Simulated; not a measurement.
Crystal: CrClO.

```xyz
6
Lattice="3.1901 0.0000 0.0000 0.0000 3.8666 0.0000 0.0000 0.0000 7.9525" Properties=species:S:1:pos:R:3 pbc="T T T"
Cr    1.5950    1.9333    7.1092
Cr    0.0000    0.0000    0.8433
Cl    1.5950    0.0000    2.5335
Cl    0.0000    1.9333    5.4190
O     0.0000    1.9333    0.4150
O     1.5950    0.0000    7.5375
```

The cell is a database's computed one.

Base run:

```yaml
Program: an electronic-structure code
Functional: PBEsol
Potentials_or_basis: built-in PAW
Cutoff: "420 eV (not typed: the program's choice for these potentials)"
k_mesh: 8 × 7 × 4
Occupations: fermi-dirac, width 0.05 eV
Spin: collinear spin, ferromagnetic start
Starting_moments: "[3.0, 3.0, 0.0, 0.0, 0.0, 0.0] μB"
```

Its results: band gap on the k mesh 0.59 eV, indirect (least direct gap 0.70 eV); pressure -2.6 GPa; net moment 6.00 μB per cell; site moments Cr +2.40; Cl +0.01; O +0.00 μB; largest force 0.247 eV/Å.

Q: The run is repeated on the same cell with these changes: hubbard terms from none to Cr d U = 4 eV; hubbard projectors from none to ortho-atomic (the default). What comes out?

A: Band gap on the k mesh 1.65 eV, indirect (least direct gap 1.80 eV); pressure 0.5 GPa; net moment 6.00 μB per cell; site moments Cr +2.51; Cl -0.04; O -0.07 μB; largest force 0.050 eV/Å.

The U term pushes filled and empty states of the shell apart.

Caveats: this functional lacks dispersion, which binds the layers, so the pressure and a relaxed spacing across them are unreliable; only a ferromagnetic start was run, and an antiferromagnetic order may lie lower in energy; the PAW data sets come from PBE, with cores solved anew for the run's functional, which leaves a small shift of forces and pressure; the magnetic or orbital state may not be the lowest (some runs).

A k mesh can miss the band edges.

Wall time of the runs with 6 atoms in the input: PBEsol band structure, 66 s; PBEsol+U band structure, 80 s. They ran on 2 threads of Intel Xeon Platinum 8259CL (Skylake/Cascade Lake). Launch command: `dft run input.yaml --threads 2 --pin off --max-ram 5632MiB --backend cpu --events-out ev --progress --plain --runs-dir out`. Each time covers all that its run computed. The hosts were shared, and the program was a development build.
